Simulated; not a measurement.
# What a strained LiNbO3 layer does to its nuclei

Cell: an entry of the Crystallography Open Database (COD) whose atoms were relaxed with PBE, the cell held.

```yaml
crystal:
  lattice:
    - [2.60600, 1.50457, 4.78533]
    - [-2.60600, 1.50457, 4.78533]
    - [0.00000, -3.00915, 4.78533]
  atoms:
    - { symbol: Li, position: [0.35648, 0.35648, 0.35648] }
    - { symbol: Li, position: [0.64352, 0.64352, 0.64352] }
    - { symbol: Nb, position: [0.14395, 0.14395, 0.14395] }
    - { symbol: Nb, position: [0.85605, 0.85605, 0.85605] }
    - { symbol: O, position: [0.56181, 0.95517, 0.21626] }
    - { symbol: O, position: [0.21626, 0.56181, 0.95517] }
    - { symbol: O, position: [0.95517, 0.21626, 0.56181] }
    - { symbol: O, position: [0.43819, 0.04483, 0.78374] }
    - { symbol: O, position: [0.78374, 0.43819, 0.04483] }
    - { symbol: O, position: [0.04483, 0.78374, 0.43819] }
```

Atom numbers follow the list; atoms alike are taken as one site, whose name carries the number of the first.

Level of theory: DFT, PBE, plane waves and PAW, scalar-relativistic, 420 eV cutoff, Γ-centred 7×7×7 k-points, Fermi–Dirac smearing 0.02 eV.

The cell is stretched along z (the third Cartesian axis of the run's cell), x and y held, and the ions relax again each time.

2 of the 3 sets of like atoms are followed.

| strain along z (%) | Nb: V along z (10²¹ V/m²) | O: V along z (10²¹ V/m²) |
| --- | --- | --- |
| -3 | ? | ? |
| -2 | 8.15 | 0.76 |
| -1 | 7.89 | 0.82 |
| 0 | 7.55 | 0.87 |
| +1 | 7.51 | 0.92 |
| +2 | 7.22 | 0.98 |
| +3 | 6.89 | 1.03 |

Problem. Estimate the row at -3 % from the others.

Solution. Nb: 8.44; O: 0.71. Worked for Nb: a straight line through the other 6 rows has a slope of -0.238 × 10²¹ V/m² per per cent of strain and gives 8.37 at -3 %, against 8.44 from the run; the rows don't lie on one smooth curve, and relaxations that stop at forces of about 0.02 eV/Å can cause such scatter. For 93Nb that is 1.8 MHz of C_Q per per cent. Worked for O: a straight line through the other 6 rows has a slope of 0.053 × 10²¹ V/m² per per cent of strain and gives 0.71 at -3 %, against 0.71 from the run, so the response is nearly linear here.

Without spin–orbit coupling (the program notes it for Nb) the gradients can shift by some per cent, and by up to a factor of two, as the program warns.

Cost: 7 timed runs behind this (inputs of 10 atoms) needed 8.5 to 17 s of wall time each (median 12 s), on 4 threads of Intel Xeon Platinum 8488C (Sapphire Rapids). Launch command: `dft run input.yaml --threads 4 --pin off --max-ram 8192MiB --backend cpu --events-out ev --progress --plain --runs-dir out`. The hosts were shared, so the times are rough. The program was a development build.
